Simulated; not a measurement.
# CuAu: the effect of functional

Crystal: CuAu.

```
Au Cu
1.0
     2.81075    0.00000    0.00000
     0.00000    2.81075    0.00000
     0.00000    0.00000    3.68500
Au Cu
1 1
Cartesian
  0.0000 0.0000 0.0000
  1.4054 1.4054 1.8425
```

Alike in all runs:

* Program: an electronic-structure code
* Task: band structure
* Potentials or basis: all-electron LAPW, scalar-relativistic
* Basis error allowed: 0.001 eV/atom
* k mesh: 9 × 9 × 7
* Occupations: fermi-dirac, width 0.05 eV
* Spin: no spin polarisation

Question: One run gave: pressure -9.2 GPa. Which functional did it use?
A. PBEsol
B. PBE
C. LDA
D. r2SCAN

Answer: C.

```csv
functional,cutoff,pressure (GPa)
PBEsol,271 eV (chosen from the basis error),-4.0
LDA,272 eV (chosen from the basis error),-9.2
r2SCAN,271 eV (chosen from the basis error),-0.4
PBE,271 eV (chosen from the basis error),4.5
```

Timing: 4 timed runs behind this (inputs of 2 atoms) took 35 to 42 s of wall time each, on one thread of Arm Neoverse V1. The hosts were shared with other jobs. The program was a development build.
